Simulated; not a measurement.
# CdO2 under changes of volume

One of the cells (14.470 Å³/atom); the others are scaled copies at fixed shape and fractional positions:

```
CELL_PARAMETERS angstrom
3.47623 0.00000 0.00000
-1.73811 3.01050 0.00000
0.00000 0.00000 4.14808
ATOMIC_POSITIONS crystal
Cd 0.00000 0.00000 0.00000
O 0.33333 0.66667 0.24422
O 0.66667 0.33333 0.75578
```

The cell comes from a database or a generator and needn't be the stable form of this composition.

- Program: an electronic-structure code
- Functional: PBEsol
- Potentials or basis: all-electron LAPW, scalar-relativistic
- Cutoff: 336 eV (chosen from the basis error)
- Basis error allowed: 0.001 eV/atom
- k mesh: 9 × 9 × 7
- Occupations: fermi-dirac, width 0.05 eV
- Spin: no spin polarisation

| volume (Å³/atom) | energy over the lowest point (meV/atom) | pressure (GPa) | largest force (eV/Å) |
| --- | --- | --- | --- |
| 13.602 | 0.00 | -6.1 | 0.018 |
| 13.891 | 12.73 | -7.8 | 0.100 |
| 14.181 | 28.36 | -9.3 | 0.209 |
| 14.470 | 46.48 | -10.5 | 0.310 |
| 14.760 | 66.79 | -11.7 | 0.403 |
| 15.049 | ? | ? | ? |
| 15.338 | 112.80 | -13.4 | 0.568 |

Question: What does the run at 15.049 Å³/atom give?

Answer: Energy over the lowest point 88.98 meV/atom; pressure -12.6 GPa; largest force 0.489 eV/Å.

Worked out: A Birch-Murnaghan fit of order 3 (a polynomial in V^(-2/3)) to the other rows has no minimum within the range. It gives 88.97 meV/atom at 15.049 Å³/atom, against the run's 88.98, and -dE/dV = -12.8 GPa, against -12.6.

Energies are extrapolated to zero smearing.

Timing: 7 timed runs behind this (PBEsol single point; inputs of 3 atoms) took 5.5 to 6.4 s of wall time each (median 6.2 s), on 2 threads of AMD EPYC 9R45 (Zen 5). Launch command: `dft run input.yaml --threads 2 --pin off --max-ram 8192MiB --backend cpu --events-out ev --progress --plain --runs-dir out`. The hosts were shared with other jobs. The program was a development build.
